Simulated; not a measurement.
**NbRh under changes of volume**

One of the cells (15.383 Å³/atom); the others are scaled copies at fixed shape and fractional positions:

```
CELL_PARAMETERS angstrom
2.84200 0.00000 0.00000
0.00000 2.84200 0.00000
0.00000 0.00000 3.80900
ATOMIC_POSITIONS crystal
Rh 0.50000 0.50000 0.50000
Nb 0.00000 0.00000 0.00000
```

- Program: an electronic-structure code
- Functional: HSE06
- Potentials or basis: built-in PAW
- Cutoff: 420 eV (not typed: the program's choice for these potentials)
- k mesh: 6 × 6 × 4
- Occupations: fermi-dirac, width 0.05 eV
- Spin: no spin polarisation

```csv
volume (Å³/atom),energy over the lowest point (meV/atom),pressure (GPa)
14.460,56.16,19.3
14.767,25.71,12.6
15.075,7.43,6.6
15.383,0.00,1.3
15.690,?,?
15.998,13.45,-7.8
16.306,32.33,-11.7
```

Task: What does the run at 15.690 Å³/atom give?

Result: Energy over the lowest point 2.37 meV/atom; pressure -3.5 GPa.

Worked out: A Birch-Murnaghan fit of order 3 (a polynomial in V^(-2/3)) to the other rows has its minimum at 15.46 Å³/atom with B0 = V·E''(V) = 248 GPa and B' = 4.6 at fixed shape and positions, which overstates the stiffness. It gives 2.37 meV/atom at 15.690 Å³/atom, against the run's 2.37, and -dE/dV = -3.6 GPa, against -3.5.

Energies are extrapolated to zero smearing.

Caveats: all runs use coarse meshes; the PAW data sets come from PBE, with cores solved anew for the run's functional, which leaves a small shift of forces and pressure; the thresholds are loose for stress.

Run times: 7 timed runs behind this (HSE06 single point; inputs of 2 atoms) took 17 to 26 s of wall time each (median 22 s), on one NVIDIA H100 GPU, with 2 threads of AMD EPYC 7R13 (Zen 3). The hosts were shared with other jobs. The program was a development build.
